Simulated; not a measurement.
The calculation used DFT PBE, scalar-relativistic, plane waves, PAW. All cells share a 420 eV cutoff and Γ-centred k meshes spaced at most about 0.3 Å⁻¹ (about 0.25 or finer for metals, 2π included). No spin polarisation.

These are static total energies at zero pressure.

Compare these two cells of Hf₃Te₂, each relaxed at this level.

A.

```yaml
crystal:
  lattice:
    - [3.64663, 2.10538, 5.44212]
    - [-3.64663, 2.10538, 5.44212]
    - [0.00000, -4.21076, 5.44212]
  atoms:
    - { symbol: Hf, position: [0.98849, 0.51151, 0.75000] }
    - { symbol: Hf, position: [0.75000, 0.98849, 0.51151] }
    - { symbol: Hf, position: [0.51151, 0.75000, 0.98849] }
    - { symbol: Hf, position: [0.01151, 0.48849, 0.25000] }
    - { symbol: Hf, position: [0.25000, 0.01151, 0.48849] }
    - { symbol: Hf, position: [0.48849, 0.25000, 0.01151] }
    - { symbol: Te, position: [0.89542, 0.89542, 0.89542] }
    - { symbol: Te, position: [0.60458, 0.60458, 0.60458] }
    - { symbol: Te, position: [0.10458, 0.10458, 0.10458] }
    - { symbol: Te, position: [0.39542, 0.39542, 0.39542] }
```

B.

```yaml
crystal:
  lattice:
    - [-1.85427, 1.85427, 9.49308]
    - [1.85427, -1.85427, 9.49308]
    - [1.85427, 1.85427, -9.49308]
  atoms:
    - { symbol: Hf, position: [0.91013, 0.91013, 0.00000] }
    - { symbol: Hf, position: [0.08987, 0.08987, 0.00000] }
    - { symbol: Hf, position: [0.50000, 0.50000, 0.00000] }
    - { symbol: Te, position: [0.33936, 0.33936, 0.00000] }
    - { symbol: Te, position: [0.66064, 0.66064, 0.00000] }
```

Task: Which would you expect to be lower, and how large is the difference?

Result: B is lower, by 0.50 eV/atom. A has space group R-3c (No. 167), 25.1 Å³/atom and no gap on its mesh; B has space group I4/mmm (No. 139), 26.1 Å³/atom and no gap. Counting Te atoms around Hf (those within 1.25 times the shortest such distance or 1.15 times the sum of covalent radii; a slash parts the counts of unlike sites), A has Hf 4 and B has Hf 2/4. Origin: A, invented; B, reached from a Materials Project cell.

No dispersion correction is applied, so the spacing and binding between layers, chains or molecules are poorly described (I4/mmm), and this can change margins and order among such cells. Spin–orbit coupling, which can matter for Hf and Te, is left out. Cells relaxed within their symmetry can be saddle points.
